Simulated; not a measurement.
# Zn18SO17: frames of a relaxation, S_O, charge +0, atoms relaxed at the host's cell

Level of theory: PBE, no spin polarisation, scalar-relativistic; plane waves to 420 eV (PAW set soft_2), k-mesh 2×2×2 shifted by half a step.

Positions in Å and forces in eV/Å; free energies count from the last frame.

```
36
Lattice="0.000 -5.680 -5.293 -4.919 2.840 -5.293 4.919 2.840 -5.293" Properties=species:S:1:pos:R:3:forces:R:3 pbc="T T T" step=1 dE=1.767eV
Zn    0.000   -1.893   -2.643    0.000    0.000   -3.948
Zn   -1.640    0.947   -2.643   -0.013    0.014    0.006
Zn   -1.640    0.947   -7.937    0.018    0.004    0.006
Zn    1.640    0.947   -7.937   -0.018    0.004    0.006
Zn    1.640    0.947   -2.643    0.013    0.014    0.006
Zn   -3.279   -1.893   -7.937    0.005   -0.018    0.006
Zn    0.000   -1.893   -7.937    0.000    0.000    0.002
Zn    0.000    3.787   -7.937    0.000    0.000    0.109
Zn    3.279   -1.893   -7.937   -0.005   -0.018    0.006
Zn   -1.640   -0.947   -5.290   -0.004    0.002    0.015
Zn   -3.279    1.893   -5.290    3.355    1.937    1.315
Zn    1.640   -0.947   -5.290    0.004    0.002    0.015
Zn    0.000    1.893  -10.583    0.000   -3.873    1.315
Zn    0.000    1.893   -5.290    0.000   -0.030   -0.022
Zn    0.000   -3.787   -5.290    0.000   -0.005    0.015
Zn   -1.640   -0.947  -10.583   -0.026    0.015   -0.022
Zn    3.279    1.893   -5.290   -3.355    1.937    1.315
Zn    1.640   -0.947  -10.583    0.026    0.015   -0.022
S     0.000    3.787  -11.223    0.000    0.000   -0.012
O     3.279   -1.893  -11.223   -0.157    0.116    0.037
O    -1.640    0.947   -5.930    0.179    0.078    0.037
O     1.640    0.947   -5.930   -0.179    0.078    0.037
O    -3.279   -1.893  -11.223    0.157    0.116    0.037
O     1.640    0.947  -11.223    0.021   -0.194    0.037
O     0.000   -1.893   -5.930    0.000    0.000    0.006
O     0.000   -1.893  -11.223    0.000    0.000   -0.023
O    -1.640    0.947  -11.223   -0.021   -0.194    0.037
O     3.279    1.893   -8.576   -0.052    0.030   -0.251
O     1.640   -0.947  -13.870    0.143    0.083    0.135
O    -3.279    1.893   -8.576    0.052    0.030   -0.251
O     0.000    1.893   -8.576    0.000   -0.165    0.135
O     0.000   -3.787   -8.576    0.000   -0.003    0.011
O     0.000    1.893  -13.870    0.000   -0.060   -0.251
O    -1.640   -0.947   -8.576   -0.003    0.002    0.011
O    -1.640   -0.947  -13.870   -0.143    0.083    0.135
O     1.640   -0.947   -8.576    0.003    0.002    0.011
```

```
36
Lattice="0.000 -5.680 -5.293 -4.919 2.840 -5.293 4.919 2.840 -5.293" Properties=species:S:1:pos:R:3:forces:R:3 pbc="T T T" step=2 dE=0.221eV
Zn    0.000   -1.893   -2.807    0.000    0.000   -1.084
Zn   -1.633    0.940   -2.639   -0.031   -0.080    0.059
Zn   -1.648    0.944   -7.932   -0.054    0.067    0.059
Zn    1.648    0.944   -7.932    0.054    0.067    0.059
Zn    1.633    0.940   -2.639    0.031   -0.080    0.059
Zn   -3.282   -1.885   -7.932   -0.085    0.014    0.059
Zn    0.000   -1.893   -7.941    0.000    0.000    0.019
Zn    0.000    3.787   -7.923    0.000    0.000   -0.128
Zn    3.282   -1.885   -7.932    0.085    0.014    0.059
Zn   -1.640   -0.947   -5.325   -0.109    0.063   -0.018
Zn   -3.161    1.961   -5.232    0.912    0.527    0.416
Zn    1.640   -0.947   -5.325    0.109    0.063   -0.018
Zn    0.000    1.757  -10.525    0.000   -1.053    0.416
Zn    0.000    1.908   -5.271    0.000   -0.081   -0.064
Zn    0.000   -3.787   -5.325    0.000   -0.126   -0.018
Zn   -1.627   -0.954  -10.564   -0.070    0.041   -0.064
Zn    3.161    1.961   -5.232   -0.912    0.527    0.416
Zn    1.627   -0.954  -10.564    0.070    0.041   -0.064
S     0.000    3.787  -11.232    0.000    0.000   -0.078
O     3.256   -1.862  -11.225   -0.028   -0.013    0.009
O    -1.601    0.952   -5.931    0.003    0.030    0.009
O     1.601    0.952   -5.931   -0.003    0.030    0.009
O    -3.256   -1.862  -11.225    0.028   -0.013    0.009
O     1.655    0.911  -11.225   -0.025   -0.018    0.009
O     0.000   -1.893   -5.945    0.000    0.000    0.042
O     0.000   -1.893  -11.216    0.000    0.000    0.045
O    -1.655    0.911  -11.225    0.025   -0.018    0.009
O     3.256    1.907   -8.628   -0.024    0.014   -0.057
O     1.654   -0.938  -13.823    0.040    0.023   -0.019
O    -3.256    1.907   -8.628    0.024    0.014   -0.057
O     0.000    1.877   -8.530    0.000   -0.047   -0.019
O     0.000   -3.787   -8.564    0.000    0.013    0.002
O     0.000    1.867  -13.921    0.000   -0.027   -0.057
O    -1.640   -0.946   -8.564    0.011   -0.006    0.002
O    -1.654   -0.938  -13.823   -0.040    0.023   -0.019
O     1.640   -0.946   -8.564   -0.011   -0.006    0.002
```

```
36
Lattice="0.000 -5.680 -5.293 -4.919 2.840 -5.293 4.919 2.840 -5.293" Properties=species:S:1:pos:R:3:forces:R:3 pbc="T T T" step=5 dE=0.000eV
Zn    0.000   -1.893   -2.948    0.000    0.000   -0.008
Zn   -1.632    0.917   -2.625    0.001    0.001    0.003
Zn   -1.669    0.954   -7.918    0.001   -0.002    0.003
Zn    1.669    0.954   -7.918   -0.001   -0.002    0.003
Zn    1.632    0.917   -2.625   -0.001    0.001    0.003
Zn   -3.301   -1.871   -7.918    0.002    0.000    0.003
Zn    0.000   -1.893   -7.926    0.000    0.000   -0.008
Zn    0.000    3.787   -7.945    0.000    0.000    0.007
Zn    3.301   -1.871   -7.918   -0.002    0.000    0.003
Zn   -1.667   -0.931   -5.362   -0.001    0.000    0.006
Zn   -3.106    1.993   -5.177    0.000    0.000   -0.007
Zn    1.667   -0.931   -5.362    0.001    0.000    0.006
Zn    0.000    1.694  -10.470    0.000    0.000   -0.007
Zn    0.000    1.909   -5.264    0.000    0.001    0.000
Zn    0.000   -3.818   -5.362    0.000   -0.001    0.006
Zn   -1.626   -0.954  -10.557    0.001   -0.001    0.000
Zn    3.106    1.993   -5.177    0.000    0.000   -0.007
Zn    1.626   -0.954  -10.557   -0.001   -0.001    0.000
S     0.000    3.787  -11.274    0.000    0.000    0.004
O     3.242   -1.863  -11.223    0.004   -0.001    0.000
O    -1.595    0.965   -5.930   -0.003   -0.003    0.000
O     1.595    0.965   -5.930    0.003   -0.003    0.000
O    -3.242   -1.863  -11.223   -0.004   -0.001    0.000
O     1.647    0.899  -11.223    0.001    0.004    0.000
O     0.000   -1.893   -5.924    0.000    0.000   -0.002
O     0.000   -1.893  -11.214    0.000    0.000   -0.002
O    -1.647    0.899  -11.223   -0.001    0.004    0.000
O     3.240    1.916   -8.666    0.001    0.000   -0.005
O     1.664   -0.932  -13.796    0.000    0.000    0.005
O    -3.240    1.916   -8.666   -0.001    0.000   -0.005
O     0.000    1.865   -8.503    0.000    0.000    0.005
O     0.000   -3.792   -8.551    0.000    0.003   -0.002
O     0.000    1.848  -13.960    0.000    0.001   -0.005
O    -1.644   -0.944   -8.551    0.003   -0.002   -0.002
O    -1.664   -0.932  -13.796    0.000    0.000    0.005
O     1.644   -0.944   -8.551   -0.003   -0.002   -0.002
```

Run times: 4 timed runs behind this (inputs of 4 to 36 atoms) took 1.6 to 32 s of wall time each, on 8 threads of Arm Neoverse V1. Of these: PBE single point (36 atoms), 4.7 s; PBE cell relaxation (4 atoms), 6.5 s; PBE relaxation (36 atoms), 32 s. Launch command: `dft run input.yaml --threads 8 --pin off --max-ram 16384MiB --backend cpu --events-out ev --progress --plain --runs-dir out`. This isn't a like-for-like benchmark. The machines were shared, and the program was a development build.
